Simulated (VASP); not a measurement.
Crystal: RbB6H6.

```
Rb B H
1.0
     0.00000    5.43986    5.43986
     5.43986    0.00000    5.43986
     5.43986    5.43986    0.00000
Rb B H
2 12 12
Direct
  0.25000 0.25000 0.25000
  0.75000 0.75000 0.75000
  0.94915 0.05085 0.78623
  0.78623 0.21377 0.94915
  0.94915 0.21377 0.05085
  0.05085 0.21377 0.78623
  0.05085 0.78623 0.94915
  0.21377 0.94915 0.78623
  0.78623 0.94915 0.05085
  0.94915 0.78623 0.21377
  0.78623 0.05085 0.21377
  0.05085 0.94915 0.21377
  0.21377 0.78623 0.05085
  0.21377 0.05085 0.94915
  0.63441 0.36559 0.91139
  0.91139 0.08861 0.63441
  0.91139 0.36559 0.08861
  0.08861 0.36559 0.63441
  0.08861 0.63441 0.91139
  0.36559 0.91139 0.63441
  0.63441 0.91139 0.08861
  0.91139 0.63441 0.36559
  0.63441 0.08861 0.36559
  0.08861 0.91139 0.36559
  0.36559 0.63441 0.08861
  0.36559 0.08861 0.91139
```

The cell comes from a database or a generator and needn't be the stable form of this composition.

The cell isn't the ideal one: ions relaxed at fixed cell.

Base run:

* Program: VASP 6.6.1
* Functional: PBE
* Potentials or basis: VASP PAW PBE potentials, release 64 (Rb_sv, B, H)
* Cutoff: 520 eV
* k mesh: 5 × 5 × 5
* Occupations: fermi-dirac, width 0.05 eV
* Spin: no spin polarisation

Its results: band gap on the k mesh 5.55 eV, indirect (least direct gap 5.66 eV); pressure 0.4 GPa; largest force 0.008 eV/Å.

**Question.** The run is repeated on the same cell with these changes: functional from PBE to PBEsol; further incar settings from LREAL = Auto; ALGO = Fast; EDIFF = 1e-06; NBANDS = 52 to LREAL = Auto; ALGO = Fast; EDIFF = 1e-08; NBANDS = 52. What comes out?

**Answer.** Band gap on the k mesh 5.48 eV, indirect (least direct gap 5.67 eV); pressure -0.3 GPa; largest force 0.196 eV/Å.

Caveats: an odd mesh through Γ misses points on the zone boundary, where band edges often lie; the PAW data sets were made with another functional, which shifts forces and pressure a little (some runs).

Cost: of two timed runs behind this (inputs of 26 atoms), the shorter took 10 min of wall time and the longer 21 min, on one MPI rank of Intel Xeon Platinum 8488C (Sapphire Rapids). Of these: PBE single point, 10 min. Launch command: `mpirun -np 1 vasp_std > vasp.out`. The hosts were shared with other jobs, which can slow a run.
